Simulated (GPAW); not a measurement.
**CrN in GPAW: the effect of Hubbard U (eV)**

Crystal: CrN.

```
Cr N
1.0
     2.67179    0.00000    0.00000
    -1.33589    2.31383    0.00000
     0.00000    0.00000    2.57894
Cr N
1 1
Direct
  0.66667 0.33333 0.50000
  0.33333 0.66667 0.00000
```

The cell comes from a database or a generator and needn't be the stable form of this composition.

- Program: GPAW 26.7.0
- Functional: PBE
- Potentials or basis: GPAW PAW data sets (gpaw-data 1.2.1)
- Cutoff: 680 eV
- Basis: pw
- k mesh: 11 × 11 × 10
- Occupations: fermi-dirac, width 0.05 eV
- Spin: collinear spin, ferromagnetic start
- Starting moments: [3.0, 0.0] μB
- Task of each run: hyperfine couplings

The series moves Hubbard U (eV) from these settings.

| Hubbard U (eV) | magnetization (muB) | hyperfine largest (T) | pressure (GPa) | energy per atom (eV/atom) |
| --- | --- | --- | --- | --- |
| 0 | ? | ? | ? | ? |
| 4 | 2.999 | -7.742 | 79.3 | -7.574 |
| 2 | 0.9747 | -8.652 | 17.67 | -8.16 |
| 6 | 3 | -8.973 | 87.75 | -7.27 |
| 3 | 2.931 | -6.931 | 72.77 | -7.769 |
| 8 | 3 | -9.763 | 95.39 | -7.047 |
| 5 | 3 | -8.369 | 83.66 | -7.41 |

Question: What does the run at 0 give?

Answer: Magnetization (muB) -0.000221; hyperfine largest (T) 0.001; pressure (GPa) 5.18; energy per atom (eV/atom) -9.346.

Worked out: The magnetization follows no smooth curve through the other rows. The hyperfine largest follows no smooth curve through the other rows. The pressure follows no smooth curve through the other rows.

Caveat: the dipolar part lacks the spin inside other atoms' spheres.

The GPAW run behind this (2 atoms in its input) took 6 min of wall time on one thread of Arm Neoverse V2. The host was shared with other jobs.
